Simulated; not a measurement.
Putting H into Co

Theory: DFT PBE, scalar-relativistic, plane waves, PAW.

Plane waves to 420 eV, a k mesh through Γ of 18×18×10 on the computed 2-atom cell and Gaussian smearing (0.10 eV); collinear spin from starting moments 1.93 1.93 μB for the host; each changed cell takes a mesh and smearing chosen by its own gap and starts from the host's moments or customary ones, or runs without spin. Cells and atoms are relaxed to the nearest stationary point that keeps the symmetry of their start (forces under 0.02 to 0.04 eV/Å, stress under 0.1 to 0.2 GPa); energies are at zero smearing, without zero-point or thermal terms.

Relaxed host (gap on the mesh 0 eV):

```yaml
crystal:
  lattice:
    - [2.49227, 0.00000, 0.00000]
    - [-1.24614, 2.15837, 0.00000]
    - [0.00000, 0.00000, 4.03368]
  atoms:
    - { symbol: Co, position: [0.33333, 0.66667, 0.25000] }
    - { symbol: Co, position: [0.66667, 0.33333, 0.75000] }
```

Cases: (1) 2 H in a 1×1×1 repeat of the cell, at (0.000 0.000 0.000), (0.000 0.000 0.500) in fractions of that repeat, 1.76 Å from the nearest atom of the relaxed host; (2) 2 H in a 1×1×1 repeat of the cell, at (0.333 0.667 0.750), (0.667 0.333 0.250) in fractions of that repeat, 1.44 Å from the nearest atom of the relaxed host; (3) 1 H in a 2×2×1 repeat of the cell, at (0.000 0.000 0.000) in fractions of that repeat, 1.76 Å from the nearest atom of the relaxed host.

Problem. Give the energy per H taken from half an H2 molecule (negative: uptake is favourable), the swelling and the final surroundings.

Solution.
```
case formula energy per H (eV)  ΔV (%) principal strains (%) nearest host atoms of the first H  moment (μB/cell)
   1      CoH               0.10   +17.5         +6.1 +5.2 +5.2                 6 (Co) from 1.85 Å               2.6
   2      CoH               0.33   +28.8       +15.2 +15.2 -2.8                 3 (Co) from 1.66 Å               2.6
   3     Co8H               0.03    +2.4         +1.1 +1.1 +0.3                 6 (Co) from 1.80 Å              12.7
```

Each ion keeps what symmetry its start has, so a lower place off a symmetric site can be missed, above all for H.

Relaxed structure of case 3, the lowest per ion:

```cif
data_structure
_symmetry_space_group_name_H-M 'P-3m1'
_symmetry_Int_Tables_number 164
_cell_length_a 5.0377
_cell_length_b 5.0377
_cell_length_c 4.0456
_cell_angle_alpha 90.000
_cell_angle_beta 90.000
_cell_angle_gamma 120.000
_cell_volume 88.92
loop_
_atom_site_label
_atom_site_type_symbol
_atom_site_symmetry_multiplicity
_atom_site_Wyckoff_symbol
_atom_site_fract_x
_atom_site_fract_y
_atom_site_fract_z
_atom_site_occupancy
Co1 Co 6 i 0.16982 0.33964 0.25399 1
Co2 Co 2 d 0.66667 0.33333 0.25197 1
H1 H 1 a 0.00000 0.00000 0.00000 1
```

Cost: 4 runs of about 6.9 core-minutes in all, on Arm Neoverse V2 (shared hosts).